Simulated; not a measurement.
Crystal: Bi.

```xyz
2
Lattice="2.2675 1.3091 3.9380 -2.2675 1.3091 3.9380 0.0000 -2.6183 3.9380" Properties=species:S:1:pos:R:3 pbc="T T T"
Bi    0.0000    0.0000    9.0495
Bi    0.0000    0.0000    2.7645
```

Base run:

```yaml
Program: an electronic-structure code
Functional: r2SCAN
Potentials_or_basis: all-electron LAPW, scalar-relativistic
Cutoff: 214 eV
Density_cutoff: 857 eV
Basis_error_allowed: 0.001 eV/atom
k_mesh: 7 × 7 × 7
Occupations: fermi-dirac, width 0.05 eV
Spin: no spin polarisation
```

Its results: pressure 1.2 GPa; largest force 0.021 eV/Å.

Question: After a change of settings the same cell gave: pressure -1.6 GPa; largest force 0.048 eV/Å. Which change was it?
A. functional from r2SCAN to PBE; potentials or basis from all-electron LAPW, scalar-relativistic to all-electron PAW datasets made for the crystal
B. functional from r2SCAN to PBE; occupations from fermi-dirac, width 0.05 eV to gaussian, width 0.1 eV
C. functional from r2SCAN to PBEsol
D. functional from r2SCAN to LDA

Answer: D.

Not every run made on this cell is shown here.

Run times: 11 timed runs behind this (inputs of 2 atoms) needed 2.4 to 32 s of wall time each (median 28 s), on one thread of various AMD EPYC, Arm Neoverse and Intel Xeon processors. The hosts were shared with other jobs. The program was a development build.
